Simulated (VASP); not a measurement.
A run of VASP 6.6.1 is set up as follows.

File INCAR:

```
ALGO = Fast
EDIFF = 1E-6
ENCUT = 520
GGA = PE
ISIF = 2
ISMEAR = 0
LASPH = T
LCHARG = F
LREAL = F
LWAVE = F
NBANDS = 16
NELM = 100
PREC = Accurate
SIGMA = 0.02
```

Contents of KPOINTS:

```
k-points
0
Gamma
  12 12 6
```

File POSCAR:

```
BP
1.0
    3.1997435289      0.0000000000      0.0000000000
   -1.5998717645      2.7710591816      0.0000000000
    0.0000000000      0.0000000000      5.3056159509
B P
2 2
Direct
    0.6666666667      0.3333333333      0.5003791136
    0.3333333333      0.6666666667      0.0003791136
    0.6666666667      0.3333333333      0.8746208864
    0.3333333333      0.6666666667      0.3746208864
```

Potentials or basis: VASP PAW PBE potentials, release 64 (B, P).

Launch:

```bash
$ cat potpaw_PBE.64/B/POTCAR potpaw_PBE.64/P/POTCAR > POTCAR
$ mpirun -np 1 vasp_std > vasp.out
```

(1) Estimate the pressure.

(2) Predict the band gap on the k mesh.

Answers

(1) -0.2 GPa.

(2) 1.07 eV, indirect (least direct gap 2.73 eV).

The PBE single point behind this (4 atoms in its input) took 71 s on one MPI rank of AMD EPYC 7R43 (Zen 3). The host was shared with other jobs.
